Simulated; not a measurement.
# MgO, explained

**What was measured.** “Disentangling orbital and spin exchange interactions for Co^2+ on a rocksalt lattice”, 2018, arxiv:1807.05012 reports, for a powder of MgO at 300 K: lattice constant a 4.2118 ± 0.0001 Å.

From “Electronic structure of alkaline earth and post-transition metal oxides”, 2009, arxiv:0908.1581, for a bulk crystal of MgO: band gap 7.83 eV.

Computed with an electronic-structure code (plane waves, PAW, 420 eV cutoff): PBE, scalar-relativistic, no spin polarisation, 14×14×14 k-mesh, Gaussian smearing of 0.05 eV. The datasets are the program's generated set soft_2.

The chain of runs began from a measured cell (COD), expanded in volume. Of that entry: the cell was measured well above room temperature.

The relaxed structure (symmetry read at 0.01 Å). The structure is cubic, space group Fm-3m (No. 225). The conventional cell has a = 4.255 Å, b = 4.255 Å, c = 4.255 Å, α = 90.00°, β = 90.00°, γ = 90.00°. Around Mg (site symmetry m-3m) lie 6 O at 2.13 Å. O (site symmetry m-3m) has 6 Mg at 2.13 Å as nearest neighbours. (Shells end 15 % past the nearest neighbour.)

Results at this level of theory:

```
Volume                                                : 9.63 Å³/atom
Band gap                                              : 4.45 eV
Smallest direct gap                                   : 4.45 eV
Bader charges                                         : Mg 1.72; O -1.72 e
Formation energy from the elements (0 K, uncorrected) : -2.69 eV/atom
Bulk modulus (Birch–Murnaghan)                        : 149 GPa
Pressure derivative B0′                               : 3.8
```

Problem. Should it be a metal or an insulator?

Solution. Formal charges Mg²⁺, O²⁻ balance and leave closed shells on every ion, so a band insulator is expected, and the gap is 4.45 eV.

Problem. What kind of gap is it?

Solution. It is direct, 4.45 eV. Within 0.6 eV of the edges the projected states are 100 % O 2p at the top of the valence band and 57 % Mg 3s at the bottom of the conduction band. Crossing the gap moves an electron from the anion's filled p shell to the metal's empty orbitals, as in ionic insulators.

Shannon's ionic radii give a check on the bond lengths: Mg²⁺ with 6 neighbours 0.72 Å + O²⁻ 1.40 Å = 2.12 Å against a computed mean of 2.13 Å. Sums and bonds agree within 3 %, so ion sizes set the bond lengths.

Bader charges against formal ones: Mg +1.72 (+2), O −1.72 (−2). The cations give up 86 % of the formal charge; Bader charges stay under formal ones because the anions' density reaches into the cations' basins, though a share this high marks a strongly ionic bond.

Problem. How stiff is it, in energy terms?

Solution. B0·V0 = 148.9 GPa × 9.62 Å³ = 8.94 eV/atom sets the scale: near the minimum ΔE ≈ ½ B0 V0 x², with x = V/V0 − 1, and a pressure of 1.5 GPa squeezes the volume by about 1 %. At the ends of the curve: x = −3.9 % predicts 6.9 meV/atom and the run gives 7.4; x = +4.1 % predicts 7.4 meV/atom and the run gives 7.0. The lopsidedness is anharmonic: atoms resist being pushed together more than being pulled apart.

**Against experiment.** A measured lattice constant a of MgO is 4.2118 Å (300 K; powder; “Disentangling orbital and spin exchange interactions for Co^2+ on a rocksalt lattice”, 2018, arxiv:1807.05012); the calculated 4.255 Å misses it by +1.0 %. 4 values of this kind are on record (4.2118 to 4.21322 Å); this one was drawn at random among those near their median, those with a stated uncertainty first. The calculation is for a static lattice, without zero-point motion or thermal expansion. Against the measured gap of MgO, 7.83 eV (quoted in “Electronic structure of alkaline earth and post-transition metal oxides”, 2009, arxiv:0908.1581), the calculated 4.45 eV is off by -3.38 eV. Kohn–Sham gaps of semilocal functionals mostly fall below measured ones. Temperature and excitons aren't in the calculation.

Kohn–Sham gaps of semilocal functionals lie under measured ones, often by a third or more.

Run times: 5 of the runs behind this (PBE single point; inputs of 2 atoms) took 0.97 to 6.5 s of wall time each (median 1 s), on 4 threads of Arm Neoverse N1. Launch command: `dft run input.yaml --threads 4 --pin off --max-ram 7168MiB --backend cpu --events-out ev --progress --plain --runs-dir out`. The hosts were shared with other jobs. The program was a development build.
